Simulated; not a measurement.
The following input was run with an electronic-structure code.

```yaml
crystal:
  lattice:
    - [3.6790720029, 0.0, 0.0]
    - [0.0, 3.7051806738, 0.0]
    - [0.0, 0.0, 25.5093611191]
  atoms:
    - { symbol: Zr, position: [0.75, 0.5, 0.2940097153] }
    - { symbol: Si, position: [0.25, 0.0, 0.3242899959] }
    - { symbol: Si, position: [0.75, 0.0, 0.3858551116] }
    - { symbol: Zr, position: [0.25, 0.5, 0.4161353922] }
    - { symbol: Si, position: [0.25, 0.0, 0.4998189534] }
    - { symbol: Si, position: [0.75, 0.5, 0.5001810466] }
    - { symbol: Zr, position: [0.75, 0.0, 0.5838646078] }
    - { symbol: Si, position: [0.25, 0.5, 0.6141448884] }
    - { symbol: Si, position: [0.75, 0.5, 0.6757100041] }
    - { symbol: Zr, position: [0.25, 0.0, 0.7059902847] }
basis:
  ecutwfc: 420
kpoints:
  mp_grid: { grid: [9, 9, 1] }
hamiltonian:
  xc: pbe
scf:
  occupations: { method: gaussian, width: 0.1 }
output:
  forces: true
  stress: true
  eigenvalues: true
  write_density: true
  write_potential: true
  elf: true
  volumetric_format: npy
efield:
  axis: 3
  dipole_correction: true
  ramp_width: 0.04
```

Launched with
```bash
dft run input.yaml --threads 1 --pin off --max-ram 2560MiB --backend cpu --events-out ev --progress --plain --runs-dir out
```

The calculation used DFT PBE, scalar-relativistic, plane waves, PAW.

From the run's log, abridged:

```
Pseudopotentials: kind: paw
Pseudopotential: Zr, paw, valence charge 12, recommended cutoff 420 eV (normal)
Pseudopotential: Si, paw, valence charge 4, recommended cutoff 420 eV (normal)
Functional definition: PBE
Crystal: 10 atoms, lattice volume = 347.734 Å³
Basis set: ecut = 420 eV, 6797 PW (Γ), exchange–correlation on 50×50×360 points (8 copies of the dense FFT grid, shifted against one another)
Bands: 46, of which v1, the nominal top of the filled ones, is band 36 counted from 1 (35 counted from 0)
Symmetry: 4 space group operations
k-points: 25 of 81
Initial density: superposition of atomic densities (neutral atoms: chi_scale 0, normalization atom), corrected by the library's trained network
Initial wavefunctions: pseudopotential atomic-orbital guess
Functional: x = pbe(κ = 0.804, μ = 0.21951497), c = pbe(β = 0.06672455)
SCF iter   1: F=—  HF=-20554.097056 eV  |F-HF|=—  |Δ(HF+E_count)|=         —  Δρ=4.62e-3  dr2=1.81e0  ethr=1.77e-3  p= 0.000 e·Å  D=-4.67e-15 V/Å  ΔV_dip=0.00 eV  dr2_dipole=9.92e-7  V_vac-E_F(+/−)=3.40/3.40 eV  ⟨swp⟩=8.8  Hψ=5864  notcnv=0
efield: sawtooth ramp at fractional position 0.9800 (placed from the atoms, in the widest stretch of the axis that holds none; the zero of the levels goes with the place), width 0.0400; the density the first Hamiltonian is built on has a dipole p =  0.000 e·Å; the dipole correction subtracts the counter field D = -4.67e-15 V/Å, which shifts the + side's vacuum level by +0.00 eV against the − side's; the planar-averaged density in the ramp window peaks in size at 1.9e-5 e/Å³
SCF iter   2: F=—  HF=-20554.061345 eV  |F-HF|=—  |Δ(HF+E_count)|=   3.57e-2  Δρ=2.46e-3  dr2=4.13e-1  ethr=1.77e-3  p= 0.000 e·Å  D=-1.78e-6 V/Å  ΔV_dip=0.00 eV  dr2_dipole=3.21e-7  V_vac-E_F(+/−)=3.43/3.43 eV  ⟨swp⟩=2.7  Hψ=1536  notcnv=0  defer=52
SCF iter   3: F=—  HF=-20554.040961 eV  |F-HF|=—  |Δ(HF+E_count)|=   2.04e-2  Δρ=4.02e-4  dr2=1.90e-3  ethr=5.73e-4  p= 0.000 e·Å  D=-3.91e-6 V/Å  ΔV_dip=0.00 eV  dr2_dipole=1.17e-7  V_vac-E_F(+/−)=3.42/3.42 eV  ⟨swp⟩=2.0  Hψ=1228  notcnv=0  defer=64
SCF iter   4: F=—  HF=-20554.041685 eV  |F-HF|=—  |Δ(HF+E_count)|=   7.24e-4  Δρ=1.49e-4  dr2=4.68e-4  ethr=2.64e-6  p= 0.000 e·Å  D=-4.58e-6 V/Å  ΔV_dip=0.00 eV  dr2_dipole=1.48e-8  V_vac-E_F(+/−)=3.43/3.43 eV  ⟨swp⟩=2.6  Hψ=1844  notcnv=0  defer=47
SCF iter   5: F=—  HF=-20554.041730 eV  |F-HF|=—  |Δ(HF+E_count)|=   4.46e-5  Δρ=5.95e-5  dr2=7.50e-5  ethr=6.50e-7  p= 0.000 e·Å  D=-3.48e-6 V/Å  ΔV_dip=0.00 eV  dr2_dipole=2.76e-8  V_vac-E_F(+/−)=3.44/3.44 eV  ⟨swp⟩=2.4  Hψ=1474  notcnv=0  defer=47
SCF iter   6: F=—  HF=-20554.041333 eV  |F-HF|=—  |Δ(HF+E_count)|=   3.97e-4  Δρ=2.22e-5  dr2=9.33e-6  ethr=1.04e-7  p= 0.000 e·Å  D=-1.84e-6 V/Å  ΔV_dip=0.00 eV  dr2_dipole=4.13e-9  V_vac-E_F(+/−)=3.45/3.45 eV  ⟨swp⟩=2.6  Hψ=1709  notcnv=0  defer=45
SCF iter   7: F=—  HF=-20554.041334 eV  |F-HF|=—  |Δ(HF+E_count)|=   8.07e-7  Δρ=1.15e-5  dr2=1.97e-6  ethr=1.30e-8  p= 0.000 e·Å  D=-8.39e-7 V/Å  ΔV_dip=0.00 eV  dr2_dipole=5.41e-10  V_vac-E_F(+/−)=3.46/3.46 eV  ⟨swp⟩=2.7  Hψ=2061  notcnv=0  defer=45
SCF iter   8: F=-20554.041334 eV  HF=-20554.041334 eV  |F-HF|=1.86e-8  |Δ(HF+E_count)|=   2.28e-7  Δρ=2.78e-6  dr2=9.78e-8  ethr=1.39e-10  p= 0.000 e·Å  D=-4.35e-7 V/Å  ΔV_dip=0.00 eV  dr2_dipole=9.85e-11  V_vac-E_F(+/−)=3.46/3.46 eV  ⟨swp⟩=21.4  Hψ=11211  notcnv=0
SCF 1 converged in 8 iterations: F = -20554.041334 eV  dr2 = 9.78e-8
WARN: The output density's exchange-correlation potential varies sharply where the density is thin. Do not read a vacuum level from v_tot or v_xc, or from such a field of the output density. On a cell that repeats whose density bears no net charge and no dipole along the vacuum's axis use v_es (v_loc + v_h of the components); under efield.dipole_correction with no amplitude use v_es + v_field, which holds any external_charges[].barrier, or the levels of the report's work_function block, which leave it out; under a non-zero efield.amplitude the vacuum is tilted and has no level; on a cell that repeats and bears such a dipole with no correction it is tilted too, and efield.dipole_correction wi ...
SCF converged after 8 iterations
Free energy (F): -20554.041334 eV
Harris-Foulkes:  -20554.041334 eV  (|F-HF|=1.86e-8)
Internal energy: -20554.007270 eV  (E = F + TS)
E sigma→0 (E₀):  -20554.024302 eV
Entropy (-TS):   -0.034063 eV (-3.406 meV/atom)
Fermi energy:    4.785446 eV
Dipole field:    D = -0.000011 V/Å  (p = -0.000020 e·Å, saw-weighted, corrected)
Work function:   Φ+ = 3.4567 eV   Φ− = 3.4564 eV
Levels:          The Fermi level and band energies are counted from a zero that moves with the ramp; work functions are not
--- Per-component energies (eV) ---
  E_band       = -870.629388
  E_kinetic    = 1581.249068
  E_local      = -38120.747652  (includes V_loc(G=0)·N_el)
  E_nonlocal   = 473.554100
  E_hartree    = 18290.876121
  E_xc         = -982.466926
  E_vxc        = -1050.749094  (∫ρ·V_xc dr)
  E_paw        = -14892.212601  (= ΣΔE_a)
  E_vpaw       = -335.678212  (= ΣTr[D̂ρ^β])
  E_aug_tail   = 0.000135  (compensation charges beyond the density's cutoff)
  E_efield     = 0.000000  (sawtooth field / dipole correction)
  E_vefield    = 0.000000  (∫n·V_field dr)
  E_ewald      = 13095.740485
  E_smearing   = -0.034063  (= −TS)
--- Forces (eV/Å), atoms counted from 1 ---
  atom   1  Zr     0.00000000     0.00000000     1.37174713
  atom   2  Si     0.00000000     0.00000000    -0.94098508
  atom   3  Si     0.00000000     0.00000000    -0.39017173
  atom   4  Zr     0.00000000     0.00000000    -0.02441208
  atom   5  Si     0.00000000     0.00000000     0.05787344
  atom   6  Si     0.00000000     0.00000000    -0.05787254
  atom   7  Zr     0.00000000     0.00000000     0.02441331
  atom   8  Si     0.00000000     0.00000000     0.39017254
  atom   9  Si     0.00000000     0.00000000     0.94099118
  atom  10  Zr     0.00000000     0.00000000    -1.37174667
--- Stress (GPa, compression-positive) ---
       -0.605238       0.000000       0.000000
        0.000000      -1.471526       0.000000
        0.000000       0.000000      -1.660040
  P = ⅓ Tr σ = -1.2456 GPa (-12.456 kbar)
--- Band table (eV; the first three rows and the last of 25) ---
  k-point 0: bands = ["-44.5997", "-44.5997", "-43.8789", "-43.8786", "-22.8140", "-22.8139", "-22.5379", "-22.5379", "-22.5128", "-22.5128", "-22.0209", "-22.0045", "-21.9555", "-21.9542", "-21.9316", "-21.9303", "-7.0230", "-6.4908", "-5.8510", "-2.6726", "-2.0921", "0.6887", "1.3792", "1.7509", "1.9646", "1.9796", "2.1624", "2.3274", "2.4967", "2.5130", "2.7004", "2.7953", "2.8996", "3.3713", "4.2234", "4.5624", "5.2659", "5.8438", "5.8712", "6.1971", "6.3453", "6.4188", "6.4918", "6.7635", "6.8050", "6.8294"]
  k-point 1: bands = ["-44.5987", "-44.5987", "-43.8779", "-43.8776", "-22.8119", "-22.8118", "-22.5563", "-22.5563", "-22.5110", "-22.5110", "-22.0176", "-22.0026", "-21.9759", "-21.9752", "-21.9296", "-21.9284", "-6.8888", "-6.3911", "-5.7752", "-2.5194", "-1.9454", "0.4611", "0.6276", "1.4678", "2.0012", "2.0196", "2.1053", "2.1822", "2.3265", "2.4543", "2.4669", "3.3335", "3.3961", "3.5082", "4.5579", "4.6813", "5.4613", "5.4997", "5.6596", "5.6902", "5.6904", "5.8394", "6.4964", "6.6368", "6.6756", "6.9342"]
  k-point 2: bands = ["-44.5963", "-44.5963", "-43.8752", "-43.8750", "-22.8065", "-22.8065", "-22.6025", "-22.6024", "-22.5066", "-22.5066", "-22.0297", "-22.0279", "-22.0090", "-21.9955", "-21.9245", "-21.9235", "-6.5055", "-6.1237", "-5.5608", "-2.0924", "-1.5245", "-0.8955", "0.1643", "0.6781", "1.8258", "1.9408", "1.9548", "2.2354", "2.4989", "2.5519", "2.6001", "3.3987", "3.6882", "4.0377", "4.7889", "4.8104", "4.9219", "5.1223", "5.1303", "5.1845", "5.6460", "5.7991", "5.8996", "5.9236", "6.4827", "6.8045"]
  k-point 24: bands = ["-44.5837", "-44.5836", "-43.8612", "-43.8612", "-22.7801", "-22.7801", "-22.6622", "-22.6622", "-22.6433", "-22.6433", "-22.0965", "-22.0964", "-22.0734", "-22.0733", "-21.9722", "-21.9717", "-4.1015", "-4.0877", "-3.3604", "-3.3258", "-2.7467", "-2.3060", "-0.7775", "-0.3205", "0.9015", "0.9302", "1.0851", "1.1360", "1.3398", "1.4626", "1.7167", "1.7495", "2.7108", "2.7865", "5.2943", "5.3013", "5.5041", "5.5067", "6.5105", "6.5685", "6.9651", "6.9810", "7.1779", "7.3955", "7.8643", "7.9743"]
```

The run converged.

It took 2.1 min on 1 thread of Intel(R) Xeon(R) Processor @ 2.50GHz (Skylake/Cascade Lake) (shared host), peak memory 0.65 GiB.